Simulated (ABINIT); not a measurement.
# HfN (Fm-3m) in ABINIT: further runs

Runs on HfN. Level: PBE. Tasks: relaxation of cell and atoms.

All numbers are computed with ABINIT 10.8.3 (patched build); they aren't measurements. Logs are shortened: lines on timing, memory, paths and dates and some standing lists are left out, and cuts for length are marked. The log counts tension as positive stress, the text compression.

### 1 The crystal as given

It takes space group Fm-3m (No. 225, cubic). Conventional cell: a = 4.512 Å, b = 4.512 Å, c = 4.512 Å, α = 90.00°, β = 90.00°, γ = 90.00°. Hf (site symmetry m-3m) has 6 N at 2.26 Å as nearest neighbours. N (site symmetry m-3m) is surrounded by 6 Hf at 2.26 Å.

### 2 Relaxation of cell and atoms, PBE

run.abi

```
# Pseudopotentials
pp_dirpath "./"
pseudos "Hf.GGA_PBE-JTH.xml, N.GGA_PBE-JTH.xml"

# Structure
acell 3*1.0 Angstrom
rprim
     0.0000000000     2.2560000000     2.2560000000
     2.2560000000     0.0000000000     2.2560000000
     2.2560000000     2.2560000000     0.0000000000
ntypat 2
znucl 72 7
natom 2
typat 1 2
xcart
     0.0000000000     0.0000000000     0.0000000000
     2.2560000000     2.2560000000     2.2560000000 Angstrom
chkprim 0
chksymtnons 0
tolsym 1.0e-6

# Plane-wave basis
ecut 26.0
pawecutdg 48.0
pawxcdev 0

# k points
kptopt 1
ngkpt 10 10 10
nshiftk 1
shiftk 0.0 0.0 0.0

# Exchange and correlation
ixc 11

# Bands and occupations
nband 13
occopt 3
tsmear 0.05 eV

# SCF cycle
nstep 100
tolvrs 1.0e-9

# Output
iomode 3
prtwf 0
prtden 0
prteig 0
prtebands 0
enunit 1

# Relaxation
ionmov 2
ntime 60
tolmxf 5.0e-5
optcell 2
dilatmx 1.08
ecutsm 0.5
```

Potentials or basis: JTH PAW PBE v2.0.

Launch:

```bash
abinit run.abi > log 2>&1
```

run.abo:

```text
.Version 10.8.3 of ABINIT
 Symmetries : space group Fm -3 m (#225); Bravais cF (face-center cubic)
================================================================================
 Values of the parameters that define the memory need of the present run
     intxc =       0    ionmov =       2      iscf =      17    lmnmax =      18
     lnmax =       6     mgfft =      30  mpssoang =       3    mqgrid =    3001
     natom =       2  nloc_mem =       2    nspden =       1   nspinor =       1
    nsppol =       1      nsym =      48    n1xccc =       1    ntypat =       2
    occopt =       3   xclevel =       2
       mpw =        1258          nfft =       27000          nkpt =          47
 PAW method is used; the additional fine FFT grid is defined by:
   mgfftf=        45    nfftf =     91125
================================================================================
================================================================================

--------------------------------------------------------------------------------
------------- Echo of variables that govern the present computation ------------
--------------------------------------------------------------------------------
 -outvars: echo values of preprocessed input variables --------
            acell      1.8897261259E+00  1.8897261259E+00  1.8897261259E+00 Bohr
              amu      1.78490000E+02  1.40067400E+01
          chkprim           0
      chksymtnons           0
          dilatmx      1.08000000E+00
             ecut      2.60000000E+01 Hartree
           ecutsm      5.00000000E-01 Hartree
           enunit           1
           ionmov           2
              ixc          11
         kptrlatt       10    0    0      0   10    0      0    0   10
          kptrlen      6.02910657E+01
            natom           2
            nband          13
            ngfft          30      30      30
          ngfftdg          45      45      45
             nkpt          47
            nstep         100
             nsym          48
            ntime          60
           ntypat           2
           occopt           3
          optcell           2
        pawecutdg      4.80000000E+01 Hartree
         pawxcdev           0
           prtden           0
        prtebands           0
           prteig           0
            prtwf           0
            rprim      0.0000000000E+00  2.2560000000E+00  2.2560000000E+00
                       2.2560000000E+00  0.0000000000E+00  2.2560000000E+00
                       2.2560000000E+00  2.2560000000E+00  0.0000000000E+00
          spgroup         225
           tolsym      1.00000000E-06
           tolvrs      1.00000000E-09
           tsmear      1.83746611E-03 Hartree
            typat      1  2
           useylm           1
           xangst      0.0000000000E+00  0.0000000000E+00  0.0000000000E+00
                       2.2560000000E+00  2.2560000000E+00  2.2560000000E+00
            xcart      0.0000000000E+00  0.0000000000E+00  0.0000000000E+00
                       4.2632221400E+00  4.2632221400E+00  4.2632221400E+00
             xred      0.0000000000E+00  0.0000000000E+00  0.0000000000E+00
                       5.0000000000E-01  5.0000000000E-01  5.0000000000E-01
            znucl       72.00000    7.00000

================================================================================

 chkinp: Checking input parameters for consistency.

================================================================================
== DATASET  1 ==================================================================

--- !DatasetInfo
iteration_state: {dtset: 1, }
dimensions: {natom: 2, nkpt: 47, mband: 13, nsppol: 1, nspinor: 1, nspden: 1, mpw: 1258, }
cutoff_energies: {ecut:  26.0, pawecutdg:  48.0, }
electrons: {nelect:   1.70000000E+01, charge:   0.00000000E+00, occopt:   3.00000000E+00, tsmear:   1.83746611E-03, }
meta: {optdriver: 0, ionmov: 2, optcell: 2, iscf: 17, paral_kgb: 0, }
...

 Exchange-correlation functional for the present dataset will be:
  GGA: Perdew-Burke-Ernzerhof functional - ixc=11
  J.P.Perdew, K.Burke, M.Ernzerhof, PRL 77, 3865 (1996)

 Real(R)+Recip(G) space primitive vectors, cartesian coordinates (Bohr,Bohr^-1):
 R(1)=  0.0000000  4.2632221  4.2632221  G(1)= -0.1172822  0.1172822  0.1172822
 R(2)=  4.2632221  0.0000000  4.2632221  G(2)=  0.1172822 -0.1172822  0.1172822
 R(3)=  4.2632221  4.2632221  0.0000000  G(3)=  0.1172822  0.1172822 -0.1172822
 Unit cell volume ucvol=  1.5496866E+02 bohr^3
 Angles (23,13,12)=  6.00000000E+01  6.00000000E+01  6.00000000E+01 degrees

 Coarse grid specifications (used for wave-functions):

 getcut: wavevector=  0.0000  0.0000  0.0000  ngfft=  30  30  30
         ecut(hartree)=     30.326   => boxcut(ratio)=   2.00944

 Fine grid specifications (used for densities):

 getcut: wavevector=  0.0000  0.0000  0.0000  ngfft=  45  45  45
         ecut(hartree)=     55.987   => boxcut(ratio)=   2.16666

--- Pseudopotential description ------------------------------------------------
- pspini: atom type   1  psp file is ./Hf.GGA_PBE-JTH.xml
 Pseudopotential format is: paw10
 basis_size (lnmax)=  6 (lmn_size= 18), orbitals=   0   0   1   1   2   2
 Spheres core radius: rc_sph= 2.41119446
 Shapefunction is SIN type: shapef(r)=[sin(pi*r/rshp)/(pi*r/rshp)]**2
 Radius for shape functions =  2.41119446
 Compensation charge density is not taken into account in XC energy/potential

- pspini: atom type   2  psp file is ./N.GGA_PBE-JTH.xml
 Pseudopotential format is: paw10
 basis_size (lnmax)=  4 (lmn_size=  8), orbitals=   0   0   1   1
 Spheres core radius: rc_sph= 1.20497474
 Shapefunction is SIN type: shapef(r)=[sin(pi*r/rshp)/(pi*r/rshp)]**2
 Radius for shape functions =  1.00243812
 Compensation charge density is not taken into account in XC energy/potential

   1.63067352E+03                                ecore*ucvol(ha*bohr**3)
--------------------------------------------------------------------------------

================================================================================

=== [ionmov= 2] Broyden-Fletcher-Goldfarb-Shanno method (forces)
================================================================================

--- Iteration: ( 1/60) Internal Cycle: (1/1)
--------------------------------------------------------------------------------

---SELF-CONSISTENT-FIELD CONVERGENCE--------------------------------------------
[... 386 lines left out ...]
 Difference of energy with previous step (new-old):
           Absolute (Ha)=-2.19646E-09
           Relative     =-3.64911E-11

 At Broyd/MD step   4, gradients are converged :
  max grad (force/stress) = 1.4955E-06 < tolmxf= 5.0000E-05 ha/bohr (free atoms)

================================================================================

 ----iterations are completed or convergence reached----

 Mean square residual over all n,k,spin=   48.744E-12; max=  23.784E-09
 reduced coordinates (array xred) for    2 atoms
       0.000000000000      0.000000000000      0.000000000000
       0.500000000000      0.500000000000      0.500000000000
 rms dE/dt=  0.0000E+00; max dE/dt=  0.0000E+00; dE/dt below (all hartree)
    1       0.000000000000      0.000000000000      0.000000000000
    2       0.000000000000      0.000000000000      0.000000000000

 cartesian coordinates (angstrom) at end:
    1      0.00000000000000     0.00000000000000     0.00000000000000
    2      2.26946212121081     2.26946212121081     2.26946212121081

 cartesian forces (hartree/bohr) at end:
    1     -0.00000000000000    -0.00000000000000    -0.00000000000000
    2     -0.00000000000000    -0.00000000000000    -0.00000000000000
 frms,max,avg= 0.0000000E+00 0.0000000E+00   0.000E+00  0.000E+00  0.000E+00 h/b

 cartesian forces (eV/Angstrom) at end:
    1     -0.00000000000000    -0.00000000000000    -0.00000000000000
    2     -0.00000000000000    -0.00000000000000    -0.00000000000000
 frms,max,avg= 0.0000000E+00 0.0000000E+00   0.000E+00  0.000E+00  0.000E+00 e/A
 length scales=  6.065083769970  6.065083769970  6.065083769970 bohr
              =  3.209504111108  3.209504111108  3.209504111108 angstroms
 Fermi (or HOMO) energy (eV) =   2.44821   Average Vxc (eV)= -12.78618
 Eigenvalues (   eV  ) for nkpt=  47  k points:
 kpt#   1, nband= 13, wtk=  0.00100, kpt=  0.0000  0.0000  0.0000 (reduced coord)
 -60.38334  -28.77144  -28.77144  -28.77144  -15.02156   -0.60840   -0.60840   -0.60840
   2.07054    2.07054    2.07054    4.06246    4.34989
 prteigrs : prtvol=0 or 1, do not print more k-points.

--- !EnergyTerms
iteration_state     : {dtset: 1, itime: 4, icycle: 1, }
comment             : Components of total free energy in Hartree
kinetic             :  1.13566094635482E+01
hartree             :  6.15679600799450E+00
xc                  : -1.18060635960715E+01
Ewald energy        : -5.27909209097811E+01
psp_core            :  1.03364546864628E+01
local_psp           : -4.60694604282782E+00
PAW spherical_terms : -1.88372331909754E+01
internal            : -6.01913035816503E+01
'-kT*entropy'       : -2.41191753340975E-04
total_energy        : -6.01915447734036E+01
total_energy_eV     : -1.63789537357134E+03
...

--- !EnergyTermsDC
iteration_state     : {dtset: 1, itime: 4, icycle: 1, }
comment             : '"Double-counting" decomposition of free energy'
band_energy         : -1.25296771185200E+01
Ewald energy        : -5.27909209097811E+01
psp_core            :  1.03364546864628E+01
xc_dc               : -1.07495720821598E+01
PAW spherical_terms :  5.54241195521052E+00
internal            : -6.01913034687876E+01
'-kT*entropy'       : -2.41191753340975E-04
total_energy_dc     : -6.01915446605409E+01
total_energy_dc_eV  : -1.63789537050019E+03
...

--- !EnergyTermsWithPAWCore
iteration_state     : {dtset: 1, itime: 4, icycle: 1, }
comment             : 'Components of total free energy, including PAW core contributions'
Total energy        : -1.51333732305891E+04
Total energy DC     : -1.51333732304763E+04
Total energy (eV)   : -4.11800064182150E+05
Total energy DC (eV): -4.11800064179079E+05
...

 Cartesian components of stress tensor (hartree/bohr^3)
  sigma(1 1)= -1.49554468E-08  sigma(3 2)=  0.00000000E+00
  sigma(2 2)= -1.49554469E-08  sigma(3 1)=  0.00000000E+00
  sigma(3 3)= -1.49554469E-08  sigma(2 1)=  0.00000000E+00

-Cartesian components of stress tensor (GPa)         [Pressure=  4.4000E-04 GPa]
- sigma(1 1)= -4.40004437E-04  sigma(3 2)=  0.00000000E+00
- sigma(2 2)= -4.40004439E-04  sigma(3 1)=  0.00000000E+00
- sigma(3 3)= -4.40004439E-04  sigma(2 1)=  0.00000000E+00

== END DATASET(S) ==============================================================
================================================================================

 -outvars: echo values of variables after computation  --------
            acell      6.0650837700E+00  6.0650837700E+00  6.0650837700E+00 Bohr
           etotal     -6.0191544661E+01
            fcart     -0.0000000000E+00 -0.0000000000E+00 -0.0000000000E+00
                      -0.0000000000E+00 -0.0000000000E+00 -0.0000000000E+00
            rprim      0.0000000000E+00  7.0710678119E-01  7.0710678119E-01
                       7.0710678119E-01  0.0000000000E+00  7.0710678119E-01
                       7.0710678119E-01  7.0710678119E-01  0.0000000000E+00
           strten     -1.4955446839E-08 -1.4955446895E-08 -1.4955446895E-08
                       0.0000000000E+00  0.0000000000E+00  0.0000000000E+00
           xangst      0.0000000000E+00  0.0000000000E+00  0.0000000000E+00
                       2.2694621212E+00  2.2694621212E+00  2.2694621212E+00
             xred      0.0000000000E+00  0.0000000000E+00  0.0000000000E+00
                       5.0000000000E-01  5.0000000000E-01  5.0000000000E-01
 Calculation completed.
```

It took 67 s on 1 thread of Intel Xeon 6975P-C (Granite Rapids), shared host; peak memory 0.15 GiB.

Results:

* Free energy: -1637.8954 eV
* Relaxed volume: 11.69 Å³/atom
* Relaxed cell: a = 3.210 Å, b = 3.210 Å, c = 3.210 Å, α = 60.00°, β = 60.00°, γ = 60.00°
* Space group after relaxing (to 0.05 Å): Fm-3m (No. 225)
* Energy gained by relaxing: 3.2 meV/atom
* Ionic steps: 4
* Pressure after relaxing: 0.0 GPa
* Band gap on the k mesh: none (metal or under the smearing width)
* Valence electrons inside the program's atomic spheres: Hf 9.64; N 2.55

Step by step:
```
step  energy change (eV)  largest force (eV/Å)  pressure (GPa)  volume (Å³)
   1              0.0000                0.0000            4.99        22.96
   2             -0.0062                0.0000            0.71        23.32
   3             -0.0063                0.0000            0.02        23.38
   4             -0.0063                0.0000            0.00        23.38
```

Final structure:
```cif
data_structure
_symmetry_space_group_name_H-M 'P 1'
_symmetry_Int_Tables_number 1
_cell_length_a 3.2095
_cell_length_b 3.2095
_cell_length_c 3.2095
_cell_angle_alpha 60.000
_cell_angle_beta 60.000
_cell_angle_gamma 60.000
_cell_volume 23.38
loop_
_atom_site_label
_atom_site_type_symbol
_atom_site_fract_x
_atom_site_fract_y
_atom_site_fract_z
_atom_site_occupancy
Hf1 Hf 0.00000 0.00000 0.00000 1
N1 N 0.50000 0.50000 0.50000 1
```

The run has no spin-orbit coupling, so splittings on Hf are missing. PBE usually gives volumes a little too large and moduli too small.

### 3 Relaxation of cell and atoms, PBE, target pressure 5 GPa, at which the enthalpy is minimised

run.abi: that of step 2 with these lines changed.

```diff
@@ -59 +59,2 @@
 ecutsm 0.5
+strtarget 3*-1.699465e-04 3*0.0
```

Potentials or basis: JTH PAW PBE v2.0.

Launch:

```bash
abinit run.abi > log 2>&1
```

It took 26 s on 1 thread of Intel Xeon 6975P-C (Granite Rapids), shared host; peak memory 0.14 GiB.

It converged, with:

```yaml
Free_energy: -1637.8891 eV
Pressure_after_relaxing: 5.0 GPa
Band_gap_on_the_k_mesh: none (metal or under the smearing width)
Valence_electrons_inside_the_program's_atomic_spheres: Hf 9.67; N 2.60
```

Final structure:
```
Hf N
1.0
     0.00000    2.25600    2.25600
     2.25600    0.00000    2.25600
     2.25600    2.25600    0.00000
Hf N
1 1
Direct
  0.00000 0.00000 0.00000
  0.50000 0.50000 0.50000
```

Levels at points of the mesh, in eV from the Fermi level:
| k point | band 5 | band 6 | band 7 | band 8 | band 9 | band 10 | band 11 | band 12 | band 13 |
| --- | --- | --- | --- | --- | --- | --- | --- | --- | --- |
| (0.00, 0.00, 0.00) | -17.58 | -3.08 | -3.08 | -3.08 | -0.39 | -0.39 | -0.39 | 1.78 | 1.94 |
| (0.50, 0.00, 0.00) | -14.85 | -8.96 | -6.26 | -6.26 | 3.26 | 3.70 | 3.70 | 4.40 | 8.85 |
| (0.50, 0.50, 0.00) | -16.50 | -5.47 | -3.87 | -3.75 | -3.75 | 4.09 | 5.53 | 5.53 | 5.60 |

Caveat: the relaxation stopped at its first step, so nothing moved. Spin-orbit coupling is left out, which matters for the levels of Hf.

### 4 Relaxation of cell and atoms, PBE, target pressure 10 GPa, at which the enthalpy is minimised

run.abi: that of step 3 with these lines changed.

```diff
@@ -59,2 +59,2 @@
 ecutsm 0.5
-strtarget 3*-1.699465e-04 3*0.0
+strtarget 3*-3.398931e-04 3*0.0
```

Launch:

```bash
abinit run.abi > log 2>&1
```

It took 61 s on 1 thread of Intel Xeon 6975P-C (Granite Rapids), shared host; peak memory 0.16 GiB.

The run converged. Its results:

```yaml
Free_energy: -1637.8715 eV
Relaxed_volume: 11.29 Å³/atom
Relaxed_cell: a = 3.173 Å, b = 3.173 Å, c = 3.173 Å, α = 60.00°, β = 60.00°, γ = 60.00°
Space_group_after_relaxing_to_0.05_Å: Fm-3m (No. 225)
Energy_change_on_relaxing_the_enthalpy_is_what_falls: +8.8 meV/atom
Ionic_steps: 3
Pressure_after_relaxing: 10.0 GPa
Band_gap_on_the_k_mesh: none (metal or under the smearing width)
Valence_electrons_inside_the_program's_atomic_spheres: Hf 9.72; N 2.59
```

The path:
| step | energy change (eV) | largest force (eV/Å) | pressure (GPa) | volume (Å³) |
| --- | --- | --- | --- | --- |
| 1 | 0.0000 | 0.0000 | 4.99 | 22.96 |
| 2 | 0.0159 | 0.0000 | 9.62 | 22.61 |
| 3 | 0.0176 | 0.0000 | 10.01 | 22.59 |

Final structure:
```cif
data_structure
_symmetry_space_group_name_H-M 'P 1'
_symmetry_Int_Tables_number 1
_cell_length_a 3.1728
_cell_length_b 3.1728
_cell_length_c 3.1728
_cell_angle_alpha 60.000
_cell_angle_beta 60.000
_cell_angle_gamma 60.000
_cell_volume 22.59
loop_
_atom_site_label
_atom_site_type_symbol
_atom_site_fract_x
_atom_site_fract_y
_atom_site_fract_z
_atom_site_occupancy
Hf1 Hf 0.00000 0.00000 0.00000 1
N1 N 0.50000 0.50000 0.50000 1
```

Levels at points of the mesh, in eV from the Fermi level:
| k point | band 5 | band 6 | band 7 | band 8 | band 9 | band 10 | band 11 | band 12 | band 13 |
| --- | --- | --- | --- | --- | --- | --- | --- | --- | --- |
| (0.00, 0.00, 0.00) | -17.67 | -3.10 | -3.10 | -3.10 | -0.40 | -0.40 | -0.40 | 1.94 | 1.98 |
| (0.50, 0.00, 0.00) | -14.85 | -9.06 | -6.34 | -6.34 | 3.33 | 3.78 | 3.78 | 4.48 | 9.06 |
| (0.50, 0.50, 0.00) | -16.59 | -5.47 | -3.95 | -3.76 | -3.76 | 4.18 | 5.66 | 5.66 | 5.80 |

Spin-orbit coupling is left out, which matters for the levels of Hf.

(Continued in part 2 of 2.)
